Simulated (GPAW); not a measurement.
SnS, 2 atoms in the cell. Symmetry: Fm-3m, No. 225, cubic system. The conventional cell has a = 5.800 Å, b = 5.800 Å, c = 5.800 Å, α = 90.00°, β = 90.00°, γ = 90.00°. Sn (site symmetry m-3m) has 6 S at 2.90 Å as nearest neighbours. S (site symmetry m-3m) is surrounded by 6 Sn at 2.90 Å. Measurements of this composition are mostly on another form, of space group No. 62.

```yaml
Program: GPAW 26.7.0
Task: single point
Functional: PBEsol
Potentials_or_basis: PAW data sets generated in the run's folder for this functional
Cutoff: 450 eV
Basis: pw
k_mesh: 7 × 7 × 7
Occupations: fermi-dirac, width 0.05 eV
Spin: no spin polarisation
Maxiter: 120
Convergence: default
```

Potentials or basis: PAW data sets generated in the run's folder for this functional, pw.

Command:

```bash
$ gpaw-setup -f PBEsol S Sn
$ OMP_NUM_THREADS=1 python run.py
```

Hardware: 1 thread of Arm Neoverse V2 (shared host).

Estimate the wall time of this run.

It took 9.8 s on 1 thread of Arm Neoverse V2, with other jobs on the host, peak memory 0.14 GiB. Counts: scf iterations 8, plane waves 1067, bands 19, k points 20.
